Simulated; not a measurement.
**Mechanical response of BeSe (F-43m)**

```
CELL_PARAMETERS angstrom
0.00000 2.58099 2.58099
2.58099 0.00000 2.58099
2.58099 2.58099 0.00000
ATOMIC_POSITIONS crystal
Be 0.00000 0.00000 0.00000
Se 0.75000 0.75000 0.75000
```

Level of theory, where no other is named: r²SCAN, all-electron LAPW, scalar-relativistic. k mesh 8×8×8, strains of ±0.008, fixed occupations, basis error target 1 meV/atom. The cell was relaxed by PAW under this functional, which moved its volume by +6 % from the database entry's.

The cell is cubic and carries a residual pressure of 0.05 GPa at this level. Each strain component that symmetry leaves independent is applied at ±0.008, the ions relax wherever a strain frees them, and the stress (tension positive, GPa) is read. Shears are engineering strains, γ = 2ε.

```tsv
strain	size	σxx	σyy	σzz	σyz	σxz	σxy
xx	-0.008	-1.1405	-0.4828	-0.4828	0.0000	0.0000	0.0000
xx	+0.008	1.0174	0.3535	0.3535	0.0000	0.0000	0.0000
yz	-0.008	-0.0512	-0.0571	-0.0571	-0.5655	0.0000	0.0000
yz	+0.008	-0.0512	-0.0571	-0.0571	0.5655	0.0000	0.0000
```

A central difference gives one constant, for example C11 ≈ (1.0174 − (-1.1405))/(0.016) = 134.9 GPa; the program then imposes the crystal's symmetry on the whole matrix.

Question: What are the independent elastic constants?

Answer: C11 = 134.9, C12 = 52.3, C44 = 70.7 GPa.

Question: Do they meet the Born conditions?

Answer: C11 − C12 = 82.6, C11 + 2C12 = 239.4 and C44 = 70.7 GPa must all be positive, so the crystal is elastically stable; that says nothing yet of its phonons.

Question: What moduli does a random aggregate of grains have?

Answer: B = (C11 + 2C12)/3 = 79.8 GPa. G_V = (C11 − C12 + 3C44)/5 = 58.9 and G_R = 5(C11 − C12)C44/(4C44 + 3(C11 − C12)) = 55.0, so G_H = 57.0 GPa. Then E = 9BG/(3B + G) = 138.1 GPa, ν = (3B − 2G)/(6B + 2G) = 0.212 and B/G = 1.40, on the brittle side of Pugh's 1.75 (a rule of thumb, made for metals; it doesn't predict ductility here).

Question: With the density of 4.249 g/cm³, how fast does sound travel, and what Debye temperature follows?

Answer: 

```csv
direction,slow (m/s),middle (m/s),fast (m/s)
[100],4079,4079,5634
[110],3118,4079,6218
[111],3468,3468,6401
```

The mean of v⁻³ over directions and branches gives v_m = 4024 m/s and θ_D = (ħ/k_B) v_m (6π²n)^(1/3) = 464 K, n being atoms per volume. Young's modulus spans 106 to 164 GPa over directions, and the universal anisotropy index is 0.36.

Question: How far do the constants move if PAW replaces LAPW in the same cell?

Answer: 

```json
{"constant": "C11", "LAPW (GPa)": "134.9", "PAW (GPa)": "134.8", "difference": "-0.1"}
{"constant": "C12", "LAPW (GPa)": "52.3", "PAW (GPa)": "52.2", "difference": "-0.1"}
{"constant": "C44", "LAPW (GPa)": "70.7", "PAW (GPa)": "70.6", "difference": "-0.1"}
```

Keep in mind: constants at zero field, no piezoelectric stiffening; the frozen-core PAW files of the compared runs were fitted under PBE, their cores solved anew for this functional.

Timing: of two timed runs behind this (r2SCAN elastic-constant; inputs of 2 atoms), the shorter took 61 s of wall time and the longer 2.5 min, on one thread of Arm Neoverse V2. Launch command: `dft run input.yaml --threads 1 --pin off --max-ram 2560MiB --backend cpu --events-out ev --progress --plain --runs-dir out`. The hosts were shared, so the times are rough. The program was a development build.
